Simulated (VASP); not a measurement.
A run of VASP 6.6.1:

File INCAR:

```
SYSTEM = Li2O
PREC     = Accurate       ! precision mode
ENCUT    = 520            ! plane-wave cutoff, eV
EDIFF    = 1E-6           ! SCF threshold, eV
ISMEAR   = -5             ! smearing method
SIGMA    = 0.5            ! smearing width, eV
LREAL    = .FALSE.        ! projectors in reciprocal space
LASPH    = .TRUE.         ! aspherical terms in the spheres
NELM     = 100            ! most SCF steps
ALGO     = Fast           ! electronic algorithm
ISIF     = 2              ! what is computed and relaxed
LWAVE    = .FALSE.        ! write WAVECAR
LCHARG   = .FALSE.        ! write CHGCAR
GGA      = CX             ! functional
LUSE_VDW = .TRUE.       
AGGAC    = 0.0          
LOPTICS  = .TRUE.         ! frequency-dependent dielectric function
NBANDS   = 72             ! bands
NEDOS    = 2000           ! points of the DOS
CSHIFT   = 0.1
```

Li2O.cif

```cif
data_Li2O
_cell_length_a 4.65370876
_cell_length_b 4.65370876
_cell_length_c 4.65370876
_cell_angle_alpha 90.00000000
_cell_angle_beta 90.00000000
_cell_angle_gamma 90.00000000
_space_group_name_H-M_alt 'Fm-3m'
_space_group_name_Hall '-F 4 2 3'
_space_group_IT_number 225
loop_
_space_group_symop_operation_xyz
'x,y,z'
'-x,-y,-z'
'-y,x,z'
'y,-x,-z'
'-x,-y,z'
'x,y,-z'
'y,-x,z'
'-y,x,-z'
'x,-y,-z'
'-x,y,z'
'-y,-x,-z'
'y,x,z'
'-x,y,-z'
'x,-y,z'
'y,x,-z'
'-y,-x,z'
'z,x,y'
'-z,-x,-y'
'z,-y,x'
'-z,y,-x'
'z,-x,-y'
'-z,x,y'
'z,y,-x'
'-z,-y,x'
'-z,x,-y'
'z,-x,y'
'-z,-y,-x'
'z,y,x'
'-z,-x,y'
'z,x,-y'
'-z,y,x'
'z,-y,-x'
'y,z,x'
'-y,-z,-x'
'x,z,-y'
'-x,-z,y'
'-y,z,-x'
'y,-z,x'
'-x,z,y'
'x,-z,-y'
'-y,-z,x'
'y,z,-x'
'-x,-z,-y'
'x,z,y'
'y,-z,-x'
'-y,z,x'
'x,-z,y'
'-x,z,-y'
'x,y+1/2,z+1/2'
'-x,-y+1/2,-z+1/2'
'-y,x+1/2,z+1/2'
'y,-x+1/2,-z+1/2'
'-x,-y+1/2,z+1/2'
'x,y+1/2,-z+1/2'
'y,-x+1/2,z+1/2'
'-y,x+1/2,-z+1/2'
'x,-y+1/2,-z+1/2'
'-x,y+1/2,z+1/2'
'-y,-x+1/2,-z+1/2'
[... 41 lines left out ...]
'-x+1/2,-y,z+1/2'
'x+1/2,y,-z+1/2'
'y+1/2,-x,z+1/2'
'-y+1/2,x,-z+1/2'
'x+1/2,-y,-z+1/2'
'-x+1/2,y,z+1/2'
'-y+1/2,-x,-z+1/2'
'y+1/2,x,z+1/2'
'-x+1/2,y,-z+1/2'
'x+1/2,-y,z+1/2'
'y+1/2,x,-z+1/2'
'-y+1/2,-x,z+1/2'
'z+1/2,x,y+1/2'
'-z+1/2,-x,-y+1/2'
'z+1/2,-y,x+1/2'
'-z+1/2,y,-x+1/2'
'z+1/2,-x,-y+1/2'
'-z+1/2,x,y+1/2'
'z+1/2,y,-x+1/2'
'-z+1/2,-y,x+1/2'
'-z+1/2,x,-y+1/2'
'z+1/2,-x,y+1/2'
'-z+1/2,-y,-x+1/2'
'z+1/2,y,x+1/2'
'-z+1/2,-x,y+1/2'
'z+1/2,x,-y+1/2'
'-z+1/2,y,x+1/2'
'z+1/2,-y,-x+1/2'
'y+1/2,z,x+1/2'
'-y+1/2,-z,-x+1/2'
'x+1/2,z,-y+1/2'
'-x+1/2,-z,y+1/2'
'-y+1/2,z,-x+1/2'
'y+1/2,-z,x+1/2'
'-x+1/2,z,y+1/2'
'x+1/2,-z,-y+1/2'
'-y+1/2,-z,x+1/2'
'y+1/2,z,-x+1/2'
'-x+1/2,-z,-y+1/2'
'x+1/2,z,y+1/2'
'y+1/2,-z,-x+1/2'
'-y+1/2,z,x+1/2'
'x+1/2,-z,y+1/2'
'-x+1/2,z,-y+1/2'
'x+1/2,y+1/2,z'
'-x+1/2,-y+1/2,-z'
'-y+1/2,x+1/2,z'
'y+1/2,-x+1/2,-z'
'-x+1/2,-y+1/2,z'
'x+1/2,y+1/2,-z'
'y+1/2,-x+1/2,z'
'-y+1/2,x+1/2,-z'
'x+1/2,-y+1/2,-z'
'-x+1/2,y+1/2,z'
'-y+1/2,-x+1/2,-z'
'y+1/2,x+1/2,z'
'-x+1/2,y+1/2,-z'
'x+1/2,-y+1/2,z'
'y+1/2,x+1/2,-z'
'-y+1/2,-x+1/2,z'
'z+1/2,x+1/2,y'
'-z+1/2,-x+1/2,-y'
'z+1/2,-y+1/2,x'
'-z+1/2,y+1/2,-x'
'z+1/2,-x+1/2,-y'
'-z+1/2,x+1/2,y'
'z+1/2,y+1/2,-x'
'-z+1/2,-y+1/2,x'
'-z+1/2,x+1/2,-y'
'z+1/2,-x+1/2,y'
'-z+1/2,-y+1/2,-x'
'z+1/2,y+1/2,x'
'-z+1/2,-x+1/2,y'
'z+1/2,x+1/2,-y'
'-z+1/2,y+1/2,x'
'z+1/2,-y+1/2,-x'
'y+1/2,z+1/2,x'
'-y+1/2,-z+1/2,-x'
'x+1/2,z+1/2,-y'
'-x+1/2,-z+1/2,y'
'-y+1/2,z+1/2,-x'
'y+1/2,-z+1/2,x'
'-x+1/2,z+1/2,y'
'x+1/2,-z+1/2,-y'
'-y+1/2,-z+1/2,x'
'y+1/2,z+1/2,-x'
'-x+1/2,-z+1/2,-y'
'x+1/2,z+1/2,y'
'y+1/2,-z+1/2,-x'
'-y+1/2,z+1/2,x'
'x+1/2,-z+1/2,y'
'-x+1/2,z+1/2,-y'
loop_
_atom_site_label
_atom_site_type_symbol
_atom_site_symmetry_multiplicity
_atom_site_Wyckoff_symbol
_atom_site_fract_x
_atom_site_fract_y
_atom_site_fract_z
_atom_site_occupancy
O1 O 4 a 0.0000000000 0.0000000000 0.0000000000 1
Li1 Li 8 c 0.2500000000 0.7500000000 0.7500000000 1
```

KPOINTS

```
regular mesh
0
G
  6 6 6
  0 0 0
```

POSCAR

```
O  Li
 1.0000000000000000
     4.6537087599999998    0.0000000000000000    0.0000000000000000
     0.0000000000000000    4.6537087599999998    0.0000000000000000
     0.0000000000000000    0.0000000000000000    4.6537087599999998
 O   Li 
   4   8
Cartesian
  0.0000000000000000  0.0000000000000000  0.0000000000000000
  0.0000000000000000  2.3268543799999999  2.3268543799999999
  2.3268543799999999  0.0000000000000000  2.3268543799999999
  2.3268543799999999  2.3268543799999999  0.0000000000000000
  1.1634271899999999  3.4902815699999996  3.4902815699999996
  3.4902815699999996  1.1634271899999999  1.1634271899999999
  1.1634271899999999  1.1634271899999999  3.4902815699999996
  3.4902815699999996  3.4902815699999996  1.1634271899999999
  3.4902815699999996  1.1634271899999999  3.4902815699999996
  1.1634271899999999  3.4902815699999996  1.1634271899999999
  3.4902815699999996  3.4902815699999996  3.4902815699999996
  1.1634271899999999  1.1634271899999999  1.1634271899999999
```

Potentials or basis: VASP PAW PBE potentials, release 64 (O, Li_sv).

Launch:

```bash
$ ase convert -i cif -o vasp Li2O.cif POSCAR
$ cat potpaw_PBE.64/O/POTCAR potpaw_PBE.64/Li_sv/POTCAR > POTCAR
$ mpirun -np 1 vasp_std > vasp.out
```

Hardware: 1 thread of Intel(R) Xeon(R) 6975P-C (Granite Rapids), on a shared host.

Problem. How long does it take, and how much memory?

Solution. Run time: 120 s on 1 thread of Intel(R) Xeon(R) 6975P-C (Granite Rapids), with other jobs on the host, peak memory 0.52 GiB. Counts: scf iterations 18, k points 20.
